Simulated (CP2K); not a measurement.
Runs of CP2K 2026.2 on KTaO3. Symmetry: Pm-3m, No. 221, cubic system. Conventional cell: a = 3.988 Å, b = 3.988 Å, c = 3.988 Å, α = 90.00°, β = 90.00°, γ = 90.00°. Around Ta (site symmetry m-3m) lie 6 O at 1.99 Å. K (site symmetry m-3m) has 12 O at 2.82 Å as nearest neighbours. Around O (site symmetry 4/mmm) lie 2 Ta at 1.99 Å. 

| task | level | potentials or basis | smearing | NGRIDS | points a segment of the path (NPOINTS) | bands added on the path | CUTOFF of the grids | gap on the mesh (eV) | pressure (GPa) |
| --- | --- | --- | --- | --- | --- | --- | --- | --- | --- |
| band structure | LDA | GTH_POTENTIALS Ta GTH-PADE-q13, K GTH-PADE-q9, O GTH-PADE-q6; TZVP-MOLOPT-PBE-GTH basis | fermi-dirac 0.05 eV | 4 | 10 | 6 | 600 Ry | 2.44 | -60.5 |
| band structure | TB-mBJ | POTENTIAL_UZH Ta GTH-PBE-q13, K GTH-PBE-q9, O GTH-PBE-q6; TZVP-MOLOPT-PBE-GTH basis | fermi-dirac 0.05 eV | 4 | 6 | 6 | 850 Ry | 2.40 | - |
| band structure | PBEsol | POTENTIAL_UZH Ta GTH-PBE-q13, K GTH-PBE-q9, O GTH-PBE-q6; TZVP-MOLOPT-PBE-GTH basis | fermi-dirac 0.01 eV | 4 | 6 | 2 | 600 Ry | 2.15 | (b) |
| band structure | r2SCAN | POTENTIAL_UZH Ta GTH-SCAN-q13, K GTH-SCAN-q9, O GTH-SCAN-q6; TZVP-MOLOPT-SCAN-GTH basis | fermi-dirac 0.1 eV | 4 | 8 | 6 | 850 Ry | (a) | -3.5 |

Alike in all rows: no spin polarisation; cell as given; k mesh 7 × 7 × 7.

**Question.** Estimate the missing entries.

**Answer.** (a) 2.57; (b) -2.6.

Caveats: spin-orbit coupling is left out, which moves the levels of the heavy elements; the basis of atomic orbitals isn't converged, which shifts pressures, moduli and gaps; the potentials were made for another functional, which shifts forces and pressure (some runs); the pressure on the cell as given is tens of GPa (some runs); the run breaks the cell's symmetry a little (some runs); this is a model potential without an energy functional, so only levels have meaning (some runs).

A k mesh can miss the band edges, and the runs leave out spin-orbit coupling on Ta.

Runs at the PBE level aren't shown here.

Wall times with 5 atoms in the input: PBEsol band structure, 54 s; LDA band structure, 60 s; r2SCAN band structure, 1.9 min; TB-mBJ band structure, 2.7 min. They ran on 2 threads of Arm Neoverse V1. Launch command: `OMP_NUM_THREADS=2 cp2k.psmp -i ktao3_bands.inp -o ktao3_bands.out`. The times give a sense of scale, and aren't a controlled comparison. The hosts were shared, so the times are rough.
